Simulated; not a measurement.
All cells below were computed with PBE (plane-wave PAW, no spin polarisation, atoms fixed as given).

Problem. Rank them by formation energy per atom at these unrelaxed geometries, against the elements' usual phases, most negative first.
A.
TlGaSe2 (420 eV, 4×3×3 mesh on the cell that ran, as a rule the primitive one, gaussian 0.0379 eV)
```
Ga Se Tl
1.0
     0.10351   -0.03943    6.68568
     4.24363   -4.11880    3.43059
     4.01072    3.98939   -3.30350
Ga Se Tl
2 4 2
Direct
  0.76255 0.49412 0.50789
  0.25624 0.49883 0.50148
  0.68062 0.49561 0.84523
  0.17238 0.15519 0.50259
  0.31912 0.50731 0.15771
  0.82895 0.83584 0.49996
  0.23865 0.00955 0.99263
  0.75856 0.99579 0.99816
```
B.
YSi2Ir2 (420 eV, 9×9×9 mesh on the cell that ran, as a rule the primitive one, fermi-dirac 0.1 eV)
```
Y Ir Si
1.0
     0.00000    4.21893    0.00000
     4.21893    0.00000    0.00000
     2.10946    2.10946   -4.84110
Y Ir Si
1 2 2
Direct
  0.00000 0.00000 0.00000
  0.75000 0.25000 0.50000
  0.25000 0.75000 0.50000
  0.37500 0.37500 0.25000
  0.62500 0.62500 0.75000
```
C.
TaGa3 (420 eV, 10×10×10 mesh on the cell that ran, as a rule the primitive one, gaussian 0.1415 eV)
```
Ta Ga
1.0
     0.00000    3.83730    0.00000
     3.83730    0.00000    0.00000
     1.91865    1.91865   -4.39936
Ta Ga
1 3
Direct
  0.00000 0.00000 0.00000
  0.75000 0.25000 0.50000
  0.25000 0.75000 0.50000
  0.50000 0.50000 0.00000
```

Solution. B (-1.04 eV), A (-0.51 eV), C (-0.16 eV).

Origins: TlGaSe2, a known structure type with other elements, at an estimated volume; TaGa3, a database entry at a rescaled volume; YSi2Ir2, a known structure type with other elements, at an estimated volume. Caveats for one or more cells: an odd or shifted mesh can miss the band edges, so this level's true gap may be smaller; no spin-orbit coupling, which can shift this gap by tenths of an eV.

Timing: 3 timed runs behind this (inputs of 4 to 8 atoms) took 9.3 to 87 s of wall time each, on one thread (processor not recorded). The program was a development build.
